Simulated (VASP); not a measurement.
Here is a VASP 6.6.1 calculation.

File INCAR:

```
SYSTEM = Sr3SnO
PREC = Accurate ; ENCUT = 520
EDIFF = 1E-8 ; ISMEAR = -1
SIGMA = 0.01 ; LREAL = .False.
LASPH = .True. ; NELM = 100
ALGO = Normal ; ISIF = 2
LWAVE = .False. ; LCHARG = .False.
GGA = PE ; LEFG = .True.
NBANDS = 33
```

KPOINTS

```
Automatic mesh
0
Gamma
  5 5 5
  0 0 0
```

Contents of POSCAR:

```
Sr3SnO
1.0
    5.1200000000      0.0000000000      0.0000000000
    0.0000000000      5.1200000000      0.0000000000
    0.0000000000      0.0000000000      5.1200000000
Sr Sn O
3 1 1
Direct
    0.0000000000      0.5000000000      0.5000000000
    0.5000000000      0.0000000000      0.5000000000
    0.5000000000      0.5000000000      0.0000000000
    0.0000000000      0.0000000000      0.0000000000
    0.5000000000      0.5000000000      0.5000000000
```

Potentials or basis: VASP PAW PBE potentials, release 64 (Sr_sv, Sn_d, O).

The run is started by

```bash
$ cat potpaw_PBE.64/Sr_sv/POTCAR potpaw_PBE.64/Sn_d/POTCAR potpaw_PBE.64/O/POTCAR > POTCAR
$ mpirun -np 1 vasp_std > vasp.out
```

(1) Predict the pressure.

(2) Predict the band gap on the k mesh.

Answers

(1) 1.6 GPa.

(2) none (metal or under the smearing width).

The VASP run behind this (5 atoms in its input) took 31 s (wall time) on one MPI rank of Intel Xeon 6975P-C (Granite Rapids). The host was shared, so the time is rough.
